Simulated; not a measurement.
Th3P4: do the settings matter for the field gradients?

This input was run with an electronic-structure code:

```yaml
crystal:
  lattice:
    - [-4.3, 4.3, 4.3]
    - [4.3, -4.3, 4.3]
    - [4.3, 4.3, -4.3]
  atoms:
    - { symbol: Th, position: [0.25, 0.625, 0.375] }
    - { symbol: Th, position: [0.375, 0.25, 0.625] }
    - { symbol: Th, position: [0.75, 0.875, 0.125] }
    - { symbol: Th, position: [0.125, 0.75, 0.875] }
    - { symbol: Th, position: [0.625, 0.375, 0.25] }
    - { symbol: Th, position: [0.875, 0.125, 0.75] }
    - { symbol: P, position: [0.166, 0.166, 0.166] }
    - { symbol: P, position: [0.834, 0.5, 0.0] }
    - { symbol: P, position: [0.5, 0.0, 0.334] }
    - { symbol: P, position: [0.0, 0.834, 0.5] }
    - { symbol: P, position: [0.334, 0.5, 0.0] }
    - { symbol: P, position: [0.666, 0.666, 0.666] }
    - { symbol: P, position: [0.0, 0.334, 0.5] }
    - { symbol: P, position: [0.5, 0.0, 0.834] }
kpoints:
  mp_grid: { grid: [5, 5, 5] }
scf:
  occupations: { method: fermi_dirac, width: 0.02 }
hamiltonian:
  xc: pbe
  pseudopotentials: { kind: paw }
output:
  forces: true
  stress: true
  populations: true
  efg: { contact_densities: true }
total_charge: -1
```

```sh
dft run input.yaml --threads 1 --pin off --max-ram 3072MiB --backend cpu --events-out ev --progress --plain --runs-dir out
```

It converged. Of its output the block on the nuclei alone is shown, without the SCF iterations, energies, forces and stress (one atom of each set):

```
--- PAW observables at the nuclei: V_zz in 10²¹ V/m², potentials from the cell's mean, atoms counted from 1 ---
  atom   1  Th V_zz =    -4.690170   η = 0.0000   by run symmetry: allowed
            electrostatic potential = -20418.487699 V   contact ρ = 31074663.503964 e/Å³
  atom   7  P  V_zz =    -0.563004   η = 0.0000   by run symmetry: allowed
            electrostatic potential = -1503.170264 V   contact ρ = 16020.666266 e/Å³
```

Problem. Can these gradients be trusted, and how do they compare with a run on standard settings?

Solution. Only as results of these settings. Against the standard input the change is `total_charge`: not typed → -1. A site carries the number of its first atom; V_zz in 10²¹ V/m².

```json
{"site": "Th", "V_zz standard": "-5.09", "η standard": "0.00", "V_zz here": "-4.69", "η here": "0.00"}
{"site": "P", "V_zz standard": "-0.74", "η standard": "0.00", "V_zz here": "-0.56", "η here": "0.00"}
```

The largest change of V_zz is on Th, from -5.09 to -4.69. In per cent, |V_zz| changes by -8 on Th (all sites that start above 2). The changed cell holds a charge of -1 on a uniform background, so it isn't the neutral crystal. It has an odd number of electrons and no spin polarisation, so the extra carrier is shared by both spins and spread out, where a real one carries spin and can localise. The gap no longer holds the Fermi energy in the changed run, so its gradients also hang on the k-mesh and the smearing. SCF iterations: 6 and 6.

On the reference run: The largest force is 0.3 eV/Å, so the atoms aren't at the calculated equilibrium and relaxing them would move these values. Spin–orbit coupling is left out, which shifts gradients on Th by tens of per cent. With a gap of 0.2 eV on this mesh, small gradients can still move by 0.1 × 10²¹ V/m² or more as the k-mesh gets denser.

Of two timed runs behind this (inputs of 14 atoms), the shorter needed 19 s of wall time and the longer 20 s, on one thread of Intel Xeon 6975P-C (Granite Rapids). The hosts were shared, so the times are rough. The program was a development build.
